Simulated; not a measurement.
# MgScAlO4: the cell at several levels of theory

One table from this session's results is given with a row withheld; the runs are named, their logs left out.

Program: an electronic-structure code. PAW datasets, plane waves, zero pressure. Calculated at 0 K for a non-magnetic cell.

## The system as given

The symmetry is R3m (No. 160, trigonal); a = 3.269 Å, c = 25.070 Å in the conventional setting, 11.05 Å³ an atom. Near Mg stand 4 O at 1.96–2.01 Å; near Sc stand 6 O at 2.15 Å; near Al stand 5 O at 1.86–1.89 Å; near O stand 3 Al at 1.89 Å; near O stand 1 Al at 1.88 Å and 3 Mg at 1.96 Å.

Coordinates:

```cif
data_structure
_symmetry_space_group_name_H-M 'P 1'
_symmetry_Int_Tables_number 1
_cell_length_a 8.5671
_cell_length_b 8.5671
_cell_length_c 8.5671
_cell_angle_alpha 21.995
_cell_angle_beta 21.995
_cell_angle_gamma 21.995
_cell_volume 77.32
loop_
_atom_site_label
_atom_site_type_symbol
_atom_site_fract_x
_atom_site_fract_y
_atom_site_fract_z
_atom_site_occupancy
Mg1 Mg 0.78315 0.78315 0.78315 1
Sc1 Sc 0.99540 0.99540 0.99540 1
Al1 Al 0.21328 0.21328 0.21328 1
O1 O 0.87899 0.87899 0.87899 1
O2 O 0.13822 0.13822 0.13822 1
O3 O 0.70312 0.70312 0.70312 1
O4 O 0.28752 0.28752 0.28752 1
```

The first run:

Input file input.yaml:

```yaml
crystal:
  lattice:
    - [1.6342874651, 0.9435563079, 8.3566713346]
    - [-1.6342874651, 0.9435563079, 8.3566713346]
    - [0.0, -1.8871126159, 8.3566713346]
  atoms:
    - { symbol: Mg, position: [0.783153, 0.783153, 0.783153] }
    - { symbol: Sc, position: [0.99540167, 0.99540167, 0.99540167] }
    - { symbol: Al, position: [0.21328433, 0.21328433, 0.21328433] }
    - { symbol: O, position: [0.87899233, 0.87899233, 0.87899233] }
    - { symbol: O, position: [0.138222, 0.138222, 0.138222] }
    - { symbol: O, position: [0.70311933, 0.70311933, 0.70311933] }
    - { symbol: O, position: [0.287524, 0.287524, 0.287524] }
kpoints:
  mp_grid: { grid: [8, 8, 8] }
hamiltonian:
  xc: pbe
scf:
  occupations: { method: fermi_dirac, width: 0.02 }
relax:
  f_tol: 0.005
  cell: {}
```

Started as:

```console
$ dft run input.yaml --threads 4 --pin off --max-ram 9216MiB --backend cpu --events-out ev --progress --plain --runs-dir out
```

Among the steps run: PBE: cell and atoms; r2SCAN: cell and atoms; PBEsol: cell and atoms; Relaxing with LDA.

One of the session's tables, all rows but one given; the rest of the session is left out.

It belongs to the step «The cells side by side». 

| level | a (Å) | c (Å) | volume (Å³/atom) |
| --- | --- | --- | --- |
| PBE | 3.267 | 25.070 | 11.036 |
| r2SCAN | 3.240 | 24.817 | 10.746 |
| PBEsol | ? | ? | ? |
| LDA | 3.207 | 24.563 | 10.417 |

Estimate the missing values for PBEsol.

As computed: a (Å): 3.239; c (Å): 24.827; volume (Å³/atom): 10.745. In the column «a (Å)» it lies between LDA (3.207) and r2SCAN (3.240).

LDA gives the smallest cell and PBE the largest; they differ by 5.9 % in volume, a mean of 1.9 % in length.

Wall time of the runs with 7 atoms in the input: PBEsol relaxation, 36 s; PBE relaxation, 40 s; LDA relaxation, 46 s; r2SCAN relaxation, 61 s. They ran on 4 threads of Arm Neoverse N1 or Intel Xeon at 2.7 GHz. This isn't a like-for-like benchmark. The hosts were shared, so the times are rough. The program was a development build.
